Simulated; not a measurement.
**Structure search for NiF2**

Level of theory: DFT PBE, scalar-relativistic, plane waves, PAW. All cells share a 420 eV cutoff and Γ-centred k meshes spaced at most about 0.3 Å⁻¹ (about 0.25 or finer for metals, 2π included). Spin is collinear.

The zero of energy is the elements' standard structures at the same level (F₂ as a molecule); no fitted shifts are applied.

These are static total energies at zero pressure. Larger cells and other orderings weren't all tried, so the list isn't exhaustive. No dispersion correction is applied, so the spacing and binding between layers, chains or molecules are poorly described (R-3m at 13.7 Å³/atom), and this can change margins and order among such cells. Kohn–Sham gaps at this level usually fall short of measured ones. In such compounds of Ni a zero gap at this level may well be an artefact, since no Hubbard U is applied. The magnetic state reached may not be the lowest.

Invented guesses and database cells were relaxed alike, and ends that match in structure, energy and magnetic state were merged. ΔE counts from the first row. Coordination counts F atoms around Ni (those within 1.25 times the shortest such distance or 1.15 times the sum of covalent radii; the shortest distance is added where it is long for a bond). The ends were matched against large subsets of the Crystallography Open Database and the Materials Project, so a missing match doesn't prove that a structure is unreported.

| # | reached from | type and space group | atoms | Å³/atom | coordination | ΔE (meV/atom) | gap on mesh (eV) | moments | in databases |
| --- | --- | --- | --- | --- | --- | --- | --- | --- | --- |
| 1 | a Materials Project cell | rutile, P4_2/mnm (No. 136) | 6 | 11.5 | Ni 6 | 0 | 1.34 | opposed, 1.6 μB | Materials Project, matches COD |
| 2 | cadmium chloride type (R-3m) | cadmium chloride, R-3m (No. 166) | 3 | 13.7 | Ni 6 | 69 | 1.45 | parallel, 1.7 μB | no match |
| 3 | 3-, 6-connected net, changed on relaxing | R-3m (No. 166) | 12 | 13.9 | Ni 6 | 75 | 1.69 | opposed, 1.6 μB | no match |
| 4 | Hg2Rh type (P4/mmm) | P4/mmm (No. 123) | 3 | 10.7 | Ni 8 from 2.2 Å | 525 | 0.00 | parallel, 1.7 μB | no match |

The lowest: Space group P4_2/mnm (No. 136), tetragonal, a = 4.718 Å, c = 3.097 Å. Ni has 6 F at 2.02–2.03 Å; F is surrounded by 3 Ni at 2.02–2.03 Å. Its energy over the elements is −1.708 eV/atom. It is a structure that the Crystallography Open Database (COD) lists.

```xyz
6
Lattice="3.3359 -3.3359 0.0000 3.3359 3.3359 0.0000 0.0000 0.0000 3.0972" Properties=species:S:1:pos:R:3 pbc="T T T"
Ni    3.3359    0.0000    1.5486
Ni    0.0000    0.0000    0.0000
F     3.3359    1.3121    0.0000
F     5.3597    0.0000    1.5486
F     3.3359   -1.3121    0.0000
F     1.3121    0.0000    1.5486
```

The second: Space group R-3m (No. 166), trigonal, a = 3.103 Å, c = 14.821 Å. Ni has 6 F at 2.04 Å; F has 3 Ni at 2.04 Å. Counting F atoms around Ni, the first and the second both have Ni 6. Cells relaxed within their symmetry can be saddle points. Some types were kept out of the candidates beforehand, so the set may lack a known form.
